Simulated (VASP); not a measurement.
An input for VASP 6.6.1 (MnPd):

Contents of run.py:

```python
from ase.calculators.vasp import Vasp
from ase.dft.dos import DOS
from ase.io import read

atoms = read('POSCAR')
calc = Vasp(
    directory='calc',
    xc='lda',
    pp='LDA',
    setups='recommended',
    prec='Accurate',
    encut=520,
    ediff=1e-06,
    ismear=-1,
    sigma=0.1,
    lreal=False,
    lasph=False,
    nelm=150,
    algo='Normal',
    isif=2,
    lwave=False,
    lcharg=False,
    lnoncollinear=True,
    lorbit=10,
    lsorbit=True,
    gga_compat=False,
    lmaxmix=4,
    ivdw=13,
    kpts=[2, 2, 2],
    gamma=True,
)
atoms.calc = calc

print('energy (eV):', atoms.get_potential_energy())
print('free energy (eV):', atoms.get_potential_energy(force_consistent=True))
print('forces (eV/A):')
print(atoms.get_forces())
print('stress (eV/A^3, Voigt):', atoms.get_stress())
print('Fermi level (eV):', calc.get_fermi_level())
dos = DOS(calc, width=0.05, window=(-10, 10), npts=201)
print('E - E_F (eV), DOS (1/eV)')
for e, g in zip(dos.get_energies(), dos.get_dos()):
    print(f'{e:8.3f} {g:10.4f}')
```

The input POSCAR:

```
MnPd
1.0
    3.1101250800      0.0000000000      0.0000000000
    0.0000000000      3.1101250800      0.0000000000
    0.0000000000      0.0000000000      3.1101250800
Pd Mn
1 1
Direct
    0.5000000000      0.5000000000      0.5000000000
    0.0000000000      0.0000000000      0.0000000000
```

Potentials or basis: VASP PAW LDA potentials, release 64 (Pd, Mn_pv).

Command:

```sh
$ python run.py
```

Task: What does the program do with it?

Result: The run stopped without a result. It printed:

Output:

```text
Traceback (most recent call last):
  ...
ase.calculators.calculator.CalculationFailed: vasp in <dir> returned an error: 1 stderr is in vasp.out
```

OUTCAR:

```text
ENCUT = 520.000000
   EDIFF = 1.00e-06
   PREC = Accurate
   ISIF = 2
   ISMEAR = -1
   LORBIT = 10
   NELM = 150
   IVDW = 13
   LASPH = .FALSE.
   LSORBIT = .TRUE.
   LNONCOLLINEAR = .TRUE.
   LREAL = .FALSE.
```

Among its messages:

```text
The xc functional is not supported. VDW_S6, VDW_S8, VDW_A1 and VDW_A2 have to be defined in INCAR. ---->  I REFUSE TO CONTINUE WITH THIS SICK JOB ... BYE!!! <----
```

Timing: the VASP run behind this (2 atoms in its input) lasted 10 s of wall time on one MPI rank of AMD EPYC 7571. The host was shared with other jobs, which can slow a run.
